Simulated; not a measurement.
Space group Fm-3m (No. 225). a = 5.975 Å, b = 5.975 Å, c = 5.975 Å, α = 90.00°, β = 90.00°, γ = 90.00°
```json
{"atom": "Mg", "site": "4a", "symmetry": "m-3m", "x": "0.0000", "y": "0.0000", "z": "0.0000"}
{"atom": "Te", "site": "4b", "symmetry": "m-3m", "x": "0.5000", "y": "0.0000", "z": "0.0000"}
```

Equation of state of this MgTe structure (not necessarily the ground state), with shape and atoms relaxed at each volume where symmetry leaves them free. The calculation used an electronic-structure code, DFT PBE, scalar-relativistic, plane waves, PAW.

Plane waves to 420 eV, a k mesh through Γ of 10×10×10 on the computed 2-atom cell and Gaussian smearing (0.02 eV); no spin polarisation.

```tsv
V (Å³/atom)	E − E(largest V) (meV/atom)	P (GPa)	gap on mesh (eV)
23.467	36.34	7.72	0.52
24.267	3.98	5.31	0.50
25.067	-17.24	3.25	0.48
25.867	-28.97	1.49	0.47
26.667	-32.59	-0.01	0.45
27.467	-29.28	-1.29	0.43
28.267	-20.05	-2.38	0.41
29.334	0.00	-3.60	0.38
```

Task: Fit a third-order Birch–Murnaghan equation, E = E0 + (9V0B0/16)·[(x − 1)³B0' + (x − 1)²(6 − 4x)] with x = (V0/V)^(2/3), to E(V).

Result: V0 = 26.66 Å³/atom, B0 = 46 GPa, B0' = 4.2.

Spin-orbit coupling is left out, which matters for the bands of heavy elements.

Another cell of MgTe relaxed alike, in P6_3mc, lies 65 meV/atom lower, so this cell isn't the stable form at this level.

It was relaxed from a Materials Project cell.

Run times: of two of the runs behind this (PBE cell relaxation; inputs of 2 to 4 atoms), the shorter took 6.9 s of wall time and the longer 8.5 s, on one thread of Intel Xeon 6975P-C (Granite Rapids). Launch command: `dft run input.yaml --threads 1 --pin off --max-ram 2560MiB --backend cpu --events-out ev --progress --plain --runs-dir out`. The hosts were shared with other jobs. The program was a development build.
